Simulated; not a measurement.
Crystal: YbTlS2.

```xyz
4
Lattice="2.0458 1.1812 6.7526 -2.0458 1.1812 6.7526 0.0000 -2.3623 6.7526" Properties=species:S:1:pos:R:3 pbc="T T T"
Tl    0.0000    0.0000   10.1289
Yb    0.0000    0.0000    0.0000
S     0.0000    0.0000   15.0372
S     0.0000    0.0000    5.2207
```

The cell is a database's computed one.

```yaml
Program: an electronic-structure code
Task: single point
Functional: PBEsol
Potentials_or_basis: built-in PAW
Cutoff: "420 eV (not typed: the program's choice for these potentials)"
k_mesh: 8 × 8 × 8
Occupations: fermi-dirac, width 0.05 eV
Spin: collinear spin, ferromagnetic start
Starting_moments: "[0.0, 1.0, 0.0, 0.0] μB"
```

On this cell: pressure -2.1 GPa; largest force 0.802 eV/Å; net moment 0.40 μB per cell; site moments Tl +0.01; Yb +0.34; S +0.02 μB; band gap on the k mesh none (metal or under the smearing width).

The same run follows on a disturbed copy (atoms moved at random, drawn with an rms of 0.05 Å):

```
Tl Yb S
1.0
     2.04585    1.18117    6.75263
    -2.04585    1.18117    6.75263
     0.00000   -2.36234    6.75263
Tl Yb S
1 1 2
Direct
  0.49466 0.50199 0.50059
  0.99394 0.99995 0.00611
  0.75151 0.75475 0.72611
  0.24658 0.26168 0.26113
```

Problem. What changes?

Solution. The energy (extrapolated to zero smearing) moves by +16.7 meV/atom; pressure -2.2 GPa; largest force 0.995 eV/Å; net moment 0.37 μB per cell; site moments Tl +0.01; Yb +0.32; S +0.02 μB; band gap on the k mesh none (metal or under the smearing width).

Forces on the atoms (eV/Å):
```
Tl  -0.002  0.035  0.102
Yb  -0.022  0.148 -0.065
S   -0.031 -0.239 -0.966
S    0.055  0.057  0.929
```

Stress tensor (GPa, compression positive):
```
-2.97  0.01 -0.04
 0.01 -3.06 -0.21
-0.04 -0.21 -0.58
```

Caveats: without U or exact exchange the f levels are misplaced, which can close gaps and shift moments and volumes; the PAW data sets come from PBE, with cores solved anew for the run's functional, which leaves a small shift of forces and pressure.

Cost: of two timed runs behind this (PBEsol single point; inputs of 4 atoms), the shorter needed 25 s of wall time and the longer 2.9 min, on one thread of Intel Xeon at 2.3 GHz. Launch command: `dft run input.yaml --threads 1 --pin off --max-ram 3584MiB --backend cpu --events-out ev --progress --plain --runs-dir out`. The hosts were shared with other jobs. The program was a development build.
